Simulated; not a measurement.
# Calculated electric field gradients for KBH₄

The cell is a Materials Project structure (computed, not necessarily an observed phase).

```yaml
crystal:
  lattice:
    - [4.66337, 0.00000, 0.00000]
    - [0.00000, 4.67774, 0.00000]
    - [-0.00767, 0.00000, 6.54861]
  atoms:
    - { symbol: K, position: [0.75019, 0.75000, 0.75012] }
    - { symbol: K, position: [0.24981, 0.25000, 0.24988] }
    - { symbol: B, position: [0.25049, 0.25000, 0.74996] }
    - { symbol: B, position: [0.74951, 0.75000, 0.25004] }
    - { symbol: H, position: [0.53483, 0.75000, 0.14212] }
    - { symbol: H, position: [0.74955, 0.96359, 0.35808] }
    - { symbol: H, position: [0.96397, 0.75000, 0.14223] }
    - { symbol: H, position: [0.03603, 0.25000, 0.85777] }
    - { symbol: H, position: [0.25045, 0.03641, 0.64192] }
    - { symbol: H, position: [0.25045, 0.46359, 0.64192] }
    - { symbol: H, position: [0.46517, 0.25000, 0.85788] }
    - { symbol: H, position: [0.74955, 0.53641, 0.35808] }
```

Atoms are numbered from 1 in the order listed; like atoms form one site, named after its first atom.

Method: Kohn–Sham DFT, PBE, plane waves and PAW, scalar-relativistic, 420 eV cutoff, Γ-centred 6×6×4 k-points, Fermi–Dirac smearing 0.02 eV.

C_Q = eQV_zz/h, which is 24.18 MHz for Q = 1 b and V_zz = 10²¹ V/m²; η = (V_xx − V_yy)/V_zz.

K-41: I = 3/2, Q = 73.40 mb; B-10: I = 3, Q = 84.59 mb; ²H: I = 1, Q = 2.858 mb. Quadrupole moments are those of Pyykkö's year-2017 table.

Problem. What field gradients does the calculation give at each kind of site?

Solution. 

| site | atoms (order as listed) | first shell | V_zz (10²¹ V/m²) | η | C_Q (MHz) |
| --- | --- | --- | --- | --- | --- |
| K | 1, 2 | 12 H at 2.75–2.78 Å | -0.17 | 0.15 | -0.296 |
| B | 3, 4 | 4 H at 1.22 Å | <0.005 | – | ≈0 |
| H5 | 5, 7, 8, 11 | 1 B at 1.22 Å | 1.78 | 0.00 | 0.123 |
| H6 | 6, 9, 10, 12 | 1 B at 1.22 Å | 1.79 | 0.00 | 0.124 |

At H5 and H6 V_zz points along its bond to B (within 1°) in each case.

The lattice is static: at room temperature BH₄ may turn and average the couplings of its hydrogen.

Cost: a run of the calculation behind this (12 atoms in its input) took 17 s of wall time on one thread of Arm Neoverse V1. Launch command: `dft run input.yaml --threads 1 --pin off --max-ram 2560MiB --backend cpu --events-out ev --progress --plain --runs-dir out`. The host was shared, so the time is rough. The program was a development build.
